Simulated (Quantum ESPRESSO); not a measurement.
## BiBrO under changes of volume

One of the cells (20.644 Å³/atom); the others are scaled copies at fixed shape and fractional positions:

```xyz
6
Lattice="3.9160 0.0000 0.0000 0.0000 3.9160 0.0000 0.0000 0.0000 8.0770" Properties=species:S:1:pos:R:3 pbc="T T T"
Bi    1.9580    0.0000    6.8331
Bi    0.0000    1.9580    1.2439
Br    1.9580    0.0000    2.8027
Br    0.0000    1.9580    5.2743
O     1.9580    1.9580    0.0000
O     0.0000    0.0000    0.0000
```

```yaml
Program: Quantum ESPRESSO 7.5
Functional: PBEsol
Potentials_or_basis: PseudoDojo 0.4.1 SR PBEsol standard
Cutoff: 1143 eV
Density_cutoff: 4572 eV
k_mesh: 7 × 7 × 4
Occupations: fermi-dirac, width 0.05 eV
Spin: no spin polarisation
```

| volume (Å³/atom) | energy over the lowest point (meV/atom) | pressure (GPa) | gap on the mesh (eV) | largest force (eV/Å) |
| --- | --- | --- | --- | --- |
| 19.405 | 26.60 | 6.8 | 2.08 | 1.055 |
| 19.818 | 12.07 | 4.4 | 2.08 | 0.765 |
| 20.231 | ? | ? | ? | ? |
| 20.644 | 0.00 | 0.4 | 2.08 | 0.248 |
| 21.056 | 1.30 | -1.4 | 2.07 | 0.198 |
| 21.469 | 6.80 | -2.9 | 2.06 | 0.261 |
| 21.882 | 16.08 | -4.3 | 2.04 | 0.393 |

Task: What does the run at 20.231 Å³/atom give?

Result: Energy over the lowest point 3.41 meV/atom; pressure 2.3 GPa; gap on the mesh 2.08 eV; largest force 0.496 eV/Å.

Worked out: A Birch-Murnaghan fit of order 3 (a polynomial in V^(-2/3)) to the other rows has its minimum at 20.73 Å³/atom with B0 = V·E''(V) = 89 GPa and B' = 4.5 at fixed shape and positions, which overstates the stiffness. It gives 3.41 meV/atom at 20.231 Å³/atom, against the run's 3.41, and -dE/dV = 2.3 GPa, against 2.3. A parabola through the other rows of the gap, of slope -0.104 eV per unit of ln V there, gives 2.08 eV, against the run's 2.08.

Energies are extrapolated to zero smearing.

Caveats: spin-orbit coupling is left out, which as a rule narrows the gap of such compounds by several tenths of an eV; an odd mesh through Γ misses points on the zone boundary, where band edges often lie; forces of over 1 eV/Å show positions far from the minimum, so gaps and moduli don't describe the material at rest (some runs).

Cost: 7 timed runs behind this (PBEsol single point; inputs of 6 atoms) took 90 s to 1.8 min of wall time each (median 95 s), on 2 MPI ranks of Arm Neoverse V2. Launch command: `OMP_NUM_THREADS=1 mpirun -n 2 pw.x -nk 2 -in pw.in > pw.out`. The hosts were shared with other jobs.
